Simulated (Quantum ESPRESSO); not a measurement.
# LiH (Fm-3m) in Quantum ESPRESSO: a series of runs

Aim: see how the results for LiH move with the level of theory and the settings. Levels: PBE, HSE06. Tasks: single point.

Everything below comes from runs of Quantum ESPRESSO 7.5. Logs are shortened: lines on timing, memory, paths and dates and some standing lists are left out, and cuts for length are marked.

## Step 1: The structure

It takes space group Fm-3m (No. 225, cubic). The conventional cell has a = 4.074 Å, b = 4.074 Å, c = 4.074 Å, α = 90.00°, β = 90.00°, γ = 90.00°. Around Li (site symmetry m-3m) lie 6 H at 2.04 Å. Around H (site symmetry m-3m) lie 6 Li at 2.04 Å.

## Step 2: Single point, PBE

File pw.in:

```
&CONTROL
  calculation = 'scf'
  prefix = 'pwscf'
  outdir = './tmp'
  pseudo_dir = './pseudo'
  tprnfor = .true.
  tstress = .true.
  disk_io = 'nowf'
/
&SYSTEM
  ibrav = 0
  nat = 2
  ntyp = 2
  ecutwfc = 70
  nbnd = 7
  occupations = 'smearing'
  smearing = 'fd'
  degauss = 0.00367493
/
&ELECTRONS
  conv_thr = 4d-10
  electron_maxstep = 120
  mixing_beta = 0.5
/
ATOMIC_SPECIES
Li     6.9400 Li_ONCV_PBE-1.2.upf
H      1.0080 H_ONCV_PBE-1.2.upf
CELL_PARAMETERS angstrom
   0.0000000000    2.0367500000    2.0367500000
   2.0367500000    0.0000000000    2.0367500000
   2.0367500000    2.0367500000    0.0000000000
ATOMIC_POSITIONS crystal
Li     0.0000000000    0.0000000000    0.0000000000
H      0.5000000000    0.5000000000    0.5000000000
K_POINTS automatic
8 8 8 0 0 0
```

Potentials or basis: SG15 PBE 1.2.

The run is started by

```console
$ OMP_NUM_THREADS=1 mpirun -n 4 pw.x -nk 4 -in pw.in > pw.out
```

pw.out:

```text
This program is part of the open-source Quantum ESPRESSO suite
     for quantum simulation of materials; please cite
[... 6 lines left out ...]
     using ibrav=0 with symmetry is DISCOURAGED, use correct ibrav instead

     K-points division:     npool     =       4
     Subspace diagonalization in iterative solution of the eigenvalue problem:
     a serial algorithm will be used

     G-vector sticks info
     --------------------
     sticks:   dense  smooth     PW     G-vecs:    dense   smooth      PW
     Sum         583     583    187                 9185     9185    1639

     Using Slab Decomposition

     bravais-lattice index     =            0
     lattice parameter (alat)  =       5.4432  a.u.
     unit-cell volume          =     114.0354 (a.u.)^3
     number of atoms/cell      =            2
     number of atomic types    =            2
     number of electrons       =         4.00
     number of Kohn-Sham states=            7
     kinetic-energy cutoff     =      70.0000  Ry
     charge density cutoff     =     280.0000  Ry
     scf convergence threshold =      4.0E-10
     mixing beta               =       0.5000
     number of iterations used =            8  plain     mixing
     Exchange-correlation= PBE
                           (   1   4   3   4   0   0   0)

     celldm(1)=   5.443166  celldm(2)=   0.000000  celldm(3)=   0.000000
     celldm(4)=   0.000000  celldm(5)=   0.000000  celldm(6)=   0.000000

     crystal axes: (cart. coord. in units of alat)
               a(1) = (   0.000000   0.707107   0.707107 )
               a(2) = (   0.707107   0.000000   0.707107 )
               a(3) = (   0.707107   0.707107   0.000000 )

     reciprocal axes: (cart. coord. in units 2 pi/alat)
               b(1) = ( -0.707107  0.707107  0.707107 )
               b(2) = (  0.707107 -0.707107  0.707107 )
               b(3) = (  0.707107  0.707107 -0.707107 )

     PseudoPot. # 1 for Li read from file:
     Li_ONCV_PBE-1.2.upf
     Pseudo is Norm-conserving, Zval =  3.0
     Generated using ONCVPSP code by D. R. Hamann
     Using radial grid of  602 points,  4 beta functions with:
                l(1) =   0
                l(2) =   0
                l(3) =   1
                l(4) =   1

     PseudoPot. # 2 for H  read from file:
     H_ONCV_PBE-1.2.upf
     Pseudo is Norm-conserving, Zval =  1.0
     Generated using ONCVPSP code by D. R. Hamann
     Using radial grid of  602 points,  2 beta functions with:
                l(1) =   0
                l(2) =   0

     atomic species   valence    mass     pseudopotential
     Li                3.00     6.94000     Li( 1.00)
     H                 1.00     1.00800     H ( 1.00)

     48 Sym. Ops., with inversion, found

   Cartesian axes

     site n.     atom                  positions (alat units)
         1        Li     tau(   1) = (   0.0000000   0.0000000   0.0000000  )
         2        H      tau(   2) = (   0.7071068   0.7071068   0.7071068  )

     number of k points=    29  Fermi-Dirac smearing, width (Ry)=  0.0037
                       cart. coord. in units 2pi/alat
        k(    1) = (   0.0000000   0.0000000   0.0000000), wk =   0.0039062
        k(    2) = (   0.0883883   0.0883883  -0.0883883), wk =   0.0312500
        k(    3) = (   0.1767767   0.1767767  -0.1767767), wk =   0.0312500
        k(    4) = (   0.2651650   0.2651650  -0.2651650), wk =   0.0312500
        k(    5) = (  -0.3535534  -0.3535534   0.3535534), wk =   0.0156250
        k(    6) = (   0.1767767   0.0000000   0.0000000), wk =   0.0234375
        k(    7) = (   0.2651650   0.0883883  -0.0883883), wk =   0.0937500
        k(    8) = (   0.3535534   0.1767767  -0.1767767), wk =   0.0937500
        k(    9) = (  -0.2651650  -0.4419417   0.4419417), wk =   0.0937500
        k(   10) = (  -0.1767767  -0.3535534   0.3535534), wk =   0.0937500
        k(   11) = (  -0.0883883  -0.2651650   0.2651650), wk =   0.0937500
        k(   12) = (   0.0000000  -0.1767767   0.1767767), wk =   0.0468750
        k(   13) = (   0.3535534   0.0000000   0.0000000), wk =   0.0234375
        k(   14) = (   0.4419417   0.0883883  -0.0883883), wk =   0.0937500
        k(   15) = (  -0.1767767  -0.5303301   0.5303301), wk =   0.0937500
        k(   16) = (  -0.0883883  -0.4419417   0.4419417), wk =   0.0937500
        k(   17) = (   0.0000000  -0.3535534   0.3535534), wk =   0.0468750
        k(   18) = (   0.5303301  -0.0000000   0.0000000), wk =   0.0234375
        k(   19) = (  -0.0883883  -0.6187184   0.6187184), wk =   0.0937500
        k(   20) = (   0.0000000  -0.5303301   0.5303301), wk =   0.0468750
        k(   21) = (  -0.7071068   0.0000000   0.0000000), wk =   0.0117188
        k(   22) = (   0.3535534   0.1767767   0.0000000), wk =   0.0937500
        k(   23) = (  -0.2651650  -0.4419417   0.6187184), wk =   0.1875000
        k(   24) = (  -0.1767767  -0.3535534   0.5303301), wk =   0.0937500
        k(   25) = (  -0.1767767  -0.5303301   0.7071068), wk =   0.0937500
        k(   26) = (  -0.0883883  -0.4419417   0.6187184), wk =   0.1875000
        k(   27) = (   0.0000000  -0.3535534   0.5303301), wk =   0.0937500
        k(   28) = (  -0.7071068   0.1767767  -0.0000000), wk =   0.0468750
        k(   29) = (  -0.7071068   0.3535534   0.0000000), wk =   0.0234375

     Dense  grid:     9185 G-vectors     FFT dimensions: (  30,  30,  30)

     Initial potential from superposition of free atoms

     starting charge       3.8851, renormalised to       4.0000
     Starting wfcs are random

     Self-consistent Calculation

     iteration #  1     ecut=    70.00 Ry     beta= 0.50
     Davidson diagonalization with overlap
     ethr =  1.00E-02,  avg # of iterations =  6.4

     total energy              =     -15.47290489 Ry
     estimated scf accuracy    <       0.06041814 Ry

     iteration #  2     ecut=    70.00 Ry     beta= 0.50
     Davidson diagonalization with overlap
     ethr =  1.51E-03,  avg # of iterations =  1.0

     total energy              =     -15.47322011 Ry
     estimated scf accuracy    <       0.00597626 Ry

     iteration #  3     ecut=    70.00 Ry     beta= 0.50
     Davidson diagonalization with overlap
     ethr =  1.49E-04,  avg # of iterations =  1.5

     total energy              =     -15.47400018 Ry
     estimated scf accuracy    <       0.00006282 Ry

     iteration #  4     ecut=    70.00 Ry     beta= 0.50
     Davidson diagonalization with overlap
     ethr =  1.57E-06,  avg # of iterations =  3.9

     total energy              =     -15.47401031 Ry
     estimated scf accuracy    <       0.00000219 Ry

     iteration #  5     ecut=    70.00 Ry     beta= 0.50
     Davidson diagonalization with overlap
     ethr =  5.48E-08,  avg # of iterations =  1.1

     total energy              =     -15.47401027 Ry
     estimated scf accuracy    <       0.00000055 Ry

     iteration #  6     ecut=    70.00 Ry     beta= 0.50
     Davidson diagonalization with overlap
     ethr =  1.38E-08,  avg # of iterations =  1.0

     total energy              =     -15.47401031 Ry
     estimated scf accuracy    <          5.5E-09 Ry

     iteration #  7     ecut=    70.00 Ry     beta= 0.50
     Davidson diagonalization with overlap
     ethr =  1.38E-10,  avg # of iterations =  2.0

     total energy              =     -15.47401031 Ry
     estimated scf accuracy    <          8.3E-10 Ry

     iteration #  8     ecut=    70.00 Ry     beta= 0.50
     Davidson diagonalization with overlap
     ethr =  2.08E-11,  avg # of iterations =  1.0

     End of self-consistent calculation

          k = 0.0000 0.0000 0.0000 (  1139 PWs)   bands (ev):

   -43.8861  -4.8387  15.8921  17.8282  17.8282  17.8282  22.4663

          k = 0.0884 0.0884-0.0884 (  1137 PWs)   bands (ev):

   -43.8804  -4.5679  13.8499  16.4769  17.3026  17.3026  21.9939

          k = 0.1768 0.1768-0.1768 (  1122 PWs)   bands (ev):

   -43.8668  -3.7908   9.8796  15.0156  16.6343  16.6343  22.0067

          k = 0.2652 0.2652-0.2652 (  1131 PWs)   bands (ev):

   -43.8532  -2.7095   6.6029  14.0206  16.4245  16.4245  19.8948

          k =-0.3536-0.3536 0.3536 (  1158 PWs)   bands (ev):

   -43.8476  -2.0729   5.2113  13.6692  16.4890  16.4890  19.0358

          k = 0.1768 0.0000 0.0000 (  1151 PWs)   bands (ev):

   -43.8786  -4.4715  14.1833  15.6870  15.6870  18.6287  19.1722

          k = 0.2652 0.0884-0.0884 (  1126 PWs)   bands (ev):

   -43.8677  -3.8410  11.1705  13.9511  14.5863  17.9488  19.9651

          k = 0.3536 0.1768-0.1768 (  1119 PWs)   bands (ev):

   -43.8541  -2.7953   7.6137  12.5353  14.2155  16.8652  21.8252

          k =-0.2652-0.4419 0.4419 (  1129 PWs)   bands (ev):

   -43.8459  -1.8537   5.4497  11.6890  14.6153  15.9898  21.7076

          k =-0.1768-0.3536 0.3536 (  1131 PWs)   bands (ev):

   -43.8477  -2.1028   5.9648  11.4691  15.6422  15.7535  20.7481

          k =-0.0884-0.2652 0.2652 (  1124 PWs)   bands (ev):

   -43.8586  -3.1906   8.7935  11.8601  15.9389  17.4050  20.7154

          k = 0.0000-0.1768 0.1768 (  1121 PWs)   bands (ev):

   -43.8722  -4.1190  12.3620  13.1962  16.6441  18.3899  22.0723

          k = 0.3536 0.0000 0.0000 (  1118 PWs)   bands (ev):

   -43.8607  -3.3384  10.5427  13.1522  13.1522  16.3679  17.5877

          k = 0.4419 0.0884-0.0884 (  1122 PWs)   bands (ev):

   -43.8499  -2.3501   8.0198  10.9317  12.4930  16.6937  18.1458

          k =-0.1768-0.5303 0.5303 (  1121 PWs)   bands (ev):

   -43.8417  -1.2196   5.7736   9.1501  12.6394  16.1831  21.3872

          k =-0.0884-0.4419 0.4419 (  1135 PWs)   bands (ev):

   -43.8409  -1.0744   5.6161   8.3404  13.5910  15.8110  24.5138

          k = 0.0000-0.3536 0.3536 (  1125 PWs)   bands (ev):

   -43.8479  -2.1317   7.8597   8.4733  15.3068  15.7738  22.9787

          k = 0.5303-0.0000 0.0000 (  1126 PWs)   bands (ev):

   -43.8431  -1.4171   6.1959  11.5486  11.5486  14.6764  17.0813

          k =-0.0884-0.6187 0.6187 (  1131 PWs)   bands (ev):

   -43.8376  -0.2687   4.5269   9.5351  11.4175  16.0072  17.5731

          k = 0.0000-0.5303 0.5303 (  1135 PWs)   bands (ev):

   -43.8367  -0.0584   4.5499   7.8278  12.1040  16.0960  21.0515

          k =-0.7071 0.0000 0.0000 (  1138 PWs)   bands (ev):

   -43.8358   0.4147   3.4390  11.0072  11.0072  14.1119  17.0384

          k = 0.3536 0.1768 0.0000 (  1117 PWs)   bands (ev):

   -43.8569  -3.0376   9.7090  10.5447  14.2717  17.5588  20.0593

          k =-0.2652-0.4419 0.6187 (  1133 PWs)   bands (ev):

   -43.8461  -1.8954   6.8397   9.3642  13.6007  16.7701  22.1637

          k =-0.1768-0.3536 0.5303 (  1128 PWs)   bands (ev):

   -43.8416  -1.1978   5.4194   9.0813  13.3486  16.3854  22.8710

          k =-0.1768-0.5303 0.7071 (  1129 PWs)   bands (ev):

   -43.8418  -1.2420   6.2910   8.9029  12.0642  17.2216  18.4325

          k =-0.0884-0.4419 0.6187 (  1125 PWs)   bands (ev):

   -43.8374  -0.3015   5.2119   7.2976  12.0829  16.9422  21.6076

          k = 0.0000-0.3536 0.5303 (  1126 PWs)   bands (ev):

   -43.8391  -0.7392   6.2068   6.8476  12.6781  16.7978  24.4272

          k =-0.7071 0.1768-0.0000 (  1134 PWs)   bands (ev):

   -43.8357   0.3103   3.9946   8.3515  11.4111  17.2492  17.8824

          k =-0.7071 0.3536 0.0000 (  1124 PWs)   bands (ev):

   -43.8356   0.2103   5.6525   5.6525  11.8217  17.5396  23.9089

     the Fermi energy is     2.2420 ev

!    total energy              =     -15.47401031 Ry
     estimated scf accuracy    <          6.2E-11 Ry
     smearing contrib. (-TS)   =      -0.00000000 Ry
     internal energy E=F+TS    =     -15.47401031 Ry

     The total energy is F=E-TS. E is the sum of the following terms:
     one-electron contribution =      -7.76368204 Ry
     hartree contribution      =       3.11057220 Ry
     xc contribution           =      -4.01544666 Ry
     ewald contribution        =      -6.80545381 Ry

     convergence has been achieved in   8 iterations

     Forces acting on atoms (cartesian axes, Ry/au):

     atom    1 type  1   force =     0.00000000    0.00000000    0.00000000
     atom    2 type  2   force =     0.00000000    0.00000000    0.00000000

     Total force =     0.000000     Total SCF correction =     0.000000

     Computing stress (Cartesian axis) and pressure

          total   stress  (Ry/bohr**3)                   (kbar)     P=      -17.05
  -0.00011591  -0.00000000   0.00000000          -17.05       -0.00        0.00
  -0.00000000  -0.00011591   0.00000000           -0.00      -17.05        0.00
   0.00000000   0.00000000  -0.00011591            0.00        0.00      -17.05

=------------------------------------------------------------------------------=
   JOB DONE.
=------------------------------------------------------------------------------=
```

It took 2.9 s on 4 MPI ranks of AMD EPYC 7R43 (Zen 3), shared host; peak memory 0.2 GiB.

What came out:

```yaml
Free_energy: -210.5346 eV
Pressure: -1.7 GPa
Band_gap_on_the_k_mesh: 3.02 eV, direct
```

A k mesh can miss the band edges. As with any semilocal functional, this PBE gap is likely too small.

(Continued in part 2 of 2.)
